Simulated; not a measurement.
# PbSeO3: relaxation, part 3 of 3

Aim: for PbSeO3, relax the crystal.

DFT PBE+D3(BJ), scalar-relativistic, plane waves, PAW. Earlier steps stand in the parts before.

### Step 4. Relaxing cell and atoms

File input.yaml:

```yaml
crystal:
  lattice:
    - [4.5745061442, 0.0, -0.0191140502]
    - [0.0, 5.6012169229, 0.0]
    - [-1.9087493608, 0.0, 6.4507826385]
  atoms:
    - { symbol: Pb, position: [0.6395057278, 0.25, 0.3010072581] }
    - { symbol: Pb, position: [0.3604942722, 0.75, 0.6989927419] }
    - { symbol: Se, position: [0.0822057988, 0.75, 0.1590509706] }
    - { symbol: Se, position: [0.9177942012, 0.25, 0.8409490294] }
    - { symbol: O, position: [0.6953589726, 0.75, 0.116514997] }
    - { symbol: O, position: [0.3046410274, 0.25, 0.883485003] }
    - { symbol: O, position: [0.1947505958, 0.513683613, 0.3305984649] }
    - { symbol: O, position: [0.8052494042, 0.013683613, 0.6694015351] }
    - { symbol: O, position: [0.8052494042, 0.486316387, 0.6694015351] }
    - { symbol: O, position: [0.1947505958, 0.986316387, 0.3305984649] }
basis:
  ecutwfc: 420
kpoints:
  mp_grid: { grid: [4, 4, 4] }
hamiltonian:
  xc: pbe
  dispersion: d3bj
scf:
  occupations: { method: gaussian, width: 0.02 }
output:
  forces: true
  stress: true
  eigenvalues: true
relax:
  adjacent_minimum: "off"
  f_tol: 0.02
  max_steps: 70
  cell: { stress_tol: 0.1 }
```

Launch:

```bash
$ dft run input.yaml --threads 2 --pin off --max-ram 5120MiB --backend cpu --events-out ev --progress --plain --runs-dir out
```

Log:

```text
Warning: RAYON_NUM_THREADS=2 ignored (pool sized by the plan → 2); use --threads N
Engine: dft, aarch64-unknown-linux-gnu
Pseudopotentials: kind: paw
Pseudopotential: Pb, paw, valence charge 14, recommended cutoff 420 eV (normal), Pb.paw
Pseudopotential: Se, paw, valence charge 16, recommended cutoff 420 eV (normal), Se.paw
Pseudopotential: O, paw, valence charge 6, recommended cutoff 420 eV (normal), O.paw
Functional definition: PBE
  parameter kappa = 0.804
  parameter beta = 0.06672455060314922
  exchange = pbe_x(kappa = kappa, mu = beta*pi^2/3)
  correlation = pbe_c(beta = beta)
Crystal: 10 atoms, lattice volume = 165.083 Å³
Basis set: ecut = 420 eV, 3229 PW (Γ), exchange–correlation on 64×80×90 points (8 copies of the dense FFT grid, shifted against one another)
Bands: 58, of which v1, the nominal top of the filled ones, is band 48 counted from 1 (47 counted from 0)
Symmetry: 4 space group operations
Space group: P21/m (ITA 11), of the structure as read, at distance tolerance 5.5e-5 Å
k-points: 30 of 64
Non-local potential: Pb, projectors of the file, l = 0: 2, l = 1: 2, l = 2: 2, l = 3: 2
Non-local potential: Se, projectors of the file, l = 0: 2, l = 1: 2, l = 2: 3, l = 3: 1
Non-local potential: O, projectors of the file, l = 0: 2, l = 1: 2, l = 2: 1
PAW form: soft (Blöchl's): semilocal exchange-correlation on the pseudo side does not see the compensation charge
PAW one-centre angular grid: Pb, 590 points (default); XC on 64 Gauss nodes
PAW one-centre angular grid: Se, 590 points (default); XC on 64 Gauss nodes
PAW one-centre angular grid: O, 110 points (default); XC on 64 Gauss nodes
Initial density: superposition of atomic densities (neutral atoms: chi_scale 0, normalization atom), corrected by the library's trained network
Initial wavefunctions: pseudopotential atomic-orbital guess
Functional: x = pbe(κ = 0.804, μ = 0.2195149727645171), c = pbe(β = 0.06672455060314922)
SCF iter   1: F=—  HF=-38153.094082 eV  |F-HF|=—  |Δ(HF+E_count)|=         —  Δρ=1.53e-3  dr2=1.19e-3  ethr=1.77e-3  ⟨swp⟩=6.0  Hψ=7144  notcnv=0  defer=2
preconditioner: auto → Resta (q_TF=auto, 2.493 Å⁻¹)  ε∞=4.1  [insulator: Δε(μ)=2.873 eV  Ē_g=14.314 eV  σ=0.020 eV  W_gap=1.00  n_scr=44 (ndim 8)  ℏωp=25.2 eV  f_vac=0.050  D(μ)=0.00/eV (n_scr^D=0)  ε∞_Penn≈4.1]
SCF iter   2: F=—  HF=-38153.096387 eV  |F-HF|=—  |Δ(HF+E_count)|=   2.30e-3  Δρ=8.18e-4  dr2=3.83e-4  ethr=1.24e-6  ⟨swp⟩=2.1  Hψ=3630  notcnv=0  defer=85
SCF iter   3: F=—  HF=-38153.097400 eV  |F-HF|=—  |Δ(HF+E_count)|=   1.01e-3  Δρ=2.69e-4  dr2=8.01e-5  ethr=3.99e-7  ⟨swp⟩=2.0  Hψ=3226  notcnv=0  defer=85
SCF iter   4: F=—  HF=-38153.097419 eV  |F-HF|=—  |Δ(HF+E_count)|=   1.88e-5  Δρ=1.31e-4  dr2=2.50e-5  ethr=8.34e-8  ⟨swp⟩=2.0  Hψ=2774  notcnv=0  defer=85
SCF iter   5: F=—  HF=-38153.097419 eV  |F-HF|=—  |Δ(HF+E_count)|=   7.00e-7  Δρ=4.82e-5  dr2=4.08e-6  ethr=2.60e-8  ⟨swp⟩=2.0  Hψ=2652  notcnv=0  defer=85
SCF iter   6: F=—  HF=-38153.097424 eV  |F-HF|=—  |Δ(HF+E_count)|=   4.53e-6  Δρ=1.50e-5  dr2=6.15e-7  ethr=4.25e-9  ⟨swp⟩=2.0  Hψ=2292  notcnv=0  defer=85
SCF iter   7: F=—  HF=-38153.097425 eV  |F-HF|=—  |Δ(HF+E_count)|=   8.51e-7  Δρ=8.25e-6  dr2=1.22e-7  ethr=6.40e-10  ⟨swp⟩=2.0  Hψ=3080  notcnv=0  defer=85
SCF iter   8: F=-38153.097425 eV  HF=-38153.097425 eV  |F-HF|=8.44e-10  |Δ(HF+E_count)|=   5.99e-8  Δρ=5.08e-6  dr2=3.94e-8  ethr=1.04e-10  ⟨swp⟩=8.7  Hψ=7034  notcnv=0
WARN: dispersion: an atom stands within reach of a switch of its C6 between two reference coordination numbers of its element: through that C6 alone, e_disp changes by 0.025 eV or more while the distances to its neighbours run over a stretch of 0.05 Å that contains this geometry (sites counted from 0 in the run's list of atoms or, in a supercell that it derives, in that cell's: here a list of 10) — site 0 (Pb): coordination number 3.250 (about 2.69 to 3.81 with every neighbour 0.05 Å farther or nearer), switch near 3.409 between the references 2.908 (weight 0.78) and 3.910 (weight 0.22), e_disp changing by some 0.04 eV; site 1 (Pb): coordination number 3.250 (about 2.69 to 3.81 with every neighbour 0.05 Å farther or nearer), switch near 3.409 between the references 2.908 (weight 0.78) and 3.910 (weight 0.22), e_disp changing by some 0.04 eV; some 0.08 eV in sum. This is how the published method behaves, and the energy and the forces stay consistent. Where you compare this geometry's total energy with another's, compare their components.e_disp too, and, where the geometries are yours to choose, keep both on one side of the switch, which a site's coordination number tells: a relaxation that ends in reach of it can search the other side under relax.adjacent_minimum: search, except where no move that the cell, the constraints and the symmetry allow carries the atom there
SCF 1 converged in 8 iterations: F = -38153.097425 eV  dr2 = 3.94e-8
relax step   1: F+E_penalty+E_count = -38153.09742471 eV  Δ(F+E_penalty+E_count) = +0.000e0 eV  max|allowed force component| = 2.468e-2 eV/Å  Δτ_max = 0.0000 Å  P = +0.149 GPa  Ω = 165.083 Å³  (8 SCF iters, dr2 threshold 1.00e-7 eV, accepted)
[... from here on, the SCF cycles and remarks between the steps are left out ...]
relax step   2: F+E_penalty+E_count = -38153.09025387 eV  Δ(F+E_penalty+E_count) = +7.171e-3 eV  max|allowed force component| = 5.346e-2 eV/Å  Δτ_max = 0.0100 Å  P = -0.901 GPa  Ω = 166.506 Å³  energy of the carried Pulay correction = -3.922e-3 eV  (7 SCF iters, dr2 threshold 1.02e-7 eV, rejected (line search))
relax step   3: F+E_penalty+E_count = -38153.09697953 eV  Δ(F+E_penalty+E_count) = +4.452e-4 eV  max|allowed force component| = 1.165e-2 eV/Å  Δτ_max = 0.0033 Å  P = -0.067 GPa  Ω = 165.393 Å³  energy of the carried Pulay correction = -8.580e-4 eV  (9 SCF iters, accepted)
relax step   4: F+E_penalty+E_count = -38153.09707966 eV  Δ(F+E_penalty+E_count) = -1.001e-4 eV  max|allowed force component| = 1.131e-2 eV/Å  Δτ_max = 0.0016 Å  P = -0.052 GPa  Ω = 165.387 Å³  energy of the carried Pulay correction = -8.413e-4 eV  (5 SCF iters, dr2 threshold 4.60e-8 eV, accepted)
relax step   5: F+E_penalty+E_count = -38153.09790794 eV  Δ(F+E_penalty+E_count) = -8.283e-4 eV  max|allowed force component| = 1.133e-2 eV/Å  Δτ_max = 0.0000 Å  P = -0.042 GPa  Ω = 165.387 Å³  stress off target by 1.04e-1 GPa  SCF on the basis re-selected at this cell (its energy is not comparable with the rows above)  (5 SCF iters)
relax step   6: F+E_penalty+E_count = -38153.09822328 eV  Δ(F+E_penalty+E_count) = -3.153e-4 eV  max|allowed force component| = 1.015e-2 eV/Å  Δτ_max = 0.0046 Å  P = +0.008 GPa  Ω = 165.317 Å³  energy of the carried Pulay correction = +1.716e-4 eV  (7 SCF iters, dr2 threshold 2.72e-8 eV, accepted)
relax step   7: F+E_penalty+E_count = -38153.09791010 eV  Δ(F+E_penalty+E_count) = +3.132e-4 eV  max|allowed force component| = 1.013e-2 eV/Å  Δτ_max = 0.0000 Å  P = +0.007 GPa  Ω = 165.317 Å³  stress off target by 1.06e-2 GPa  SCF on the basis re-selected at this cell (its energy is not comparable with the rows above)  (4 SCF iters)
basis re-selected at this cell: Δ(F+E_penalty+E_count) = +3.132e-4 eV, ΔP = -0.001 GPa vs the last step (what re-selecting the basis moved, of the pressure what is left beyond the Pulay correction that the steps carried, after the strain that the cell walked since its last selection, with what the two solves' SCF thresholds leave and, on support functions, any second-order correction that the steps lacked; it is no measure of the basis error at this ecutwfc). This SCF's stress stands 1.06e-2 GPa from its target on what of the cell is left free (relax.cell.stress_tol is 1.00e-1 GPa) and its largest allowed force component is 1.01e-2 eV/Å (relax.f_tol is 2.00e-2 eV/Å): within both
SCF converged after 4 iterations
Free energy (F): -38153.097910 eV
Harris-Foulkes:  -38153.097910 eV  (|F-HF|=5.09e-10)
Internal energy: -38153.097910 eV  (E = F + TS)
E sigma→0 (E₀):  -38153.097910 eV
Fermi energy:    8.143093 eV
--- Per-component energies (eV) ---
  E_band       = -1029.369315
  E_kinetic    = 1849.639175
  E_local      = -9829.096872  (includes V_loc(G=0)·N_el)
  E_nonlocal   = -188.174829
  E_hartree    = 4303.983039
  E_xc         = -1090.489178
  E_vxc        = -1022.542551  (∫ρ·V_xc dr)
  E_paw        = -25582.113570  (= ΣΔE_a)
  E_vpaw       = -447.173125  (= ΣTr[D̂ρ^β])
  E_aug_tail   = 0.013230  (compensation charges beyond the density's cutoff)
  E_ewald      = -7614.791535
  E_disp       = -2.067371  (pairwise vdW)
  E_smearing   = -0.000000  (= −TS)
  E_closure    = -0.000000  (closes the sum)
  Σ components = -38153.097910   (vs F -38153.097910, Δ=0.00e0)
--- Forces (eV/Å), atoms counted from 1 ---
  atom   1  Pb     0.00945624    -0.00000000    -0.00600462
  atom   2  Pb    -0.00945624     0.00000000     0.00600462
  atom   3  Se    -0.00725161    -0.00000000    -0.01012503
  atom   4  Se     0.00725161     0.00000000     0.01012503
  atom   5  O      0.00316393     0.00000000    -0.00267903
  atom   6  O     -0.00316393    -0.00000000     0.00267903
  atom   7  O     -0.00319516    -0.00297091     0.00527954
  atom   8  O      0.00319516    -0.00297091    -0.00527954
  atom   9  O      0.00319516     0.00297091    -0.00527954
  atom  10  O     -0.00319516     0.00297091     0.00527954
  max |Σ_I F_I| component: 1.73e-18 eV/Å
--- Stress (GPa, compression-positive) ---
        0.004894      -0.000000      -0.000561
       -0.000000       0.006521       0.000000
       -0.000561       0.000000       0.010499
  P = ⅓ Tr σ = 0.0073 GPa (0.073 kbar)
--- Band table (eV; the first three rows and the last of 30) ---
  k-point 0: bands = ["-42.3687", "-42.3682", "-42.3681", "-42.3679", "-42.2461", "-42.2458", "-42.2387", "-42.2387", "-42.1872", "-42.1871", "-13.5785", "-13.3679", "-10.8579", "-10.7137", "-10.6921", "-10.6875", "-8.7849", "-8.7845", "-8.7734", "-8.7654", "-8.7584", "-8.7526", "-8.7454", "-8.7376", "-8.7084", "-8.6949", "-3.8850", "-3.2982", "-0.0743", "0.1732", "1.1038", "1.2291", "1.2586", "2.0699", "2.1474", "2.3879", "3.7920", "4.3472", "4.7709", "4.7923", "4.8219", "5.1099", "5.1935", "5.5390", "5.6780", "5.8080", "5.9235", "5.9655", "10.4298", "11.2123", "11.4533", "11.6779", "11.9722", "12.0309", "12.4633", "12.6986", "12.7043", "13.5694"]
[... 3 lines left out ...]
--- Relaxed structure (5 steps of the walk, 4 accepted, 2 SCFs on fresh bases) ---
  F+E_penalty+E_count = -38153.09791010 eV   max|allowed force component| = 1.013e-2 eV/Å   (the final SCF, on the basis selected at the relaxed cell)
  cell:  # Å, volume = 165.3175 Å³
    - [4.5638302593726685, 0.0, -0.02848140129230793]
    - [0.0, 5.612244720712944, 0.0]
    - [-1.917439307276804, 0.0, 6.466318011737717]
  atoms:
    - { symbol: Pb, position: [0.6407648825888784, 0.25, 0.30195356512442856] }
    - { symbol: Pb, position: [0.35923511741112163, 0.7499999999999999, 0.6980464348755716] }
    - { symbol: Se, position: [0.08164519653750772, 0.7499999999999999, 0.15909767046484033] }
    - { symbol: Se, position: [0.9183548034624923, 0.25, 0.8409023295351598] }
    - { symbol: O, position: [0.6935637409629103, 0.7499999999999999, 0.11561935350195184] }
    - { symbol: O, position: [0.30643625903708976, 0.25, 0.8843806464980483] }
    - { symbol: O, position: [0.19362972656368432, 0.5139629562837948, 0.33032559594994054] }
    - { symbol: O, position: [0.8063702734363156, 0.013962956283794896, 0.6696744040500595] }
    - { symbol: O, position: [0.8063702734363156, 0.4860370437162051, 0.6696744040500595] }
    - { symbol: O, position: [0.19362972656368432, 0.986037043716205, 0.33032559594994054] }
```

Run time: 54 s. Hardware: 2 threads of Arm Neoverse V2, shared host; peak memory 0.62 GiB.

Step by step:

```csv
step,E - E(step 1) (eV/cell),largest force component (eV/Å),pressure (GPa),volume (Å³)
1,0.0000,0.0247,0.15,165.08
2,0.0072,0.0535,-0.90,166.51
3,0.0004,0.0116,-0.07,165.39
4,0.0003,0.0113,-0.05,165.39
5,-0.0005,0.0113,-0.04,165.39
6,-0.0008,0.0101,0.01,165.32
7,-0.0005,0.0101,0.01,165.32
```

Step 1 is the start. Steps 5, 7 each repeat the geometry before them on a plane-wave basis chosen anew, so the energy can jump there without any move. Step 2 was tried and not accepted.

|  | before | after | change |
| --- | --- | --- | --- |
| a (Å) | 4.575 | 4.564 | -0.2 % |
| b (Å) | 5.601 | 5.612 | +0.2 % |
| c (Å) | 6.727 | 6.745 | +0.3 % |
| β (°) | 106.72 | 106.87 | +0.1 % |
| volume (Å³/atom) | 16.51 | 16.53 | +0.1 % |
| shortest distance (Å) | 1.709 | 1.709 | 0.0 % |
| space group (0.01 Å) | P2_1/m | P2_1/m | same |

Forces and stress were held to the start's 4 operations: a distortion of lower symmetry was not tested.

### Step 5. Outcome

What follows sums up all 3 parts. Changes of volume or cell count from the first structure of part 1.

| quantity | value |
| --- | --- |
| relaxed cell | a = 4.564 Å, b = 5.612 Å, c = 6.745 Å, α = 90.00°, β = 106.87°, γ = 90.00° |
| space group (0.01 Å) | P2_1/m (No. 11) |
| volume | 16.53 Å³/atom |

**Reading.** Relaxation raised the volume by 3.3 %. These runs have no spin-orbit coupling; with Pb it would split and shift bands. Near these geometries the D3 coefficients change with coordination, as the log warns; steps in energy, slope or pressure can stem from that.
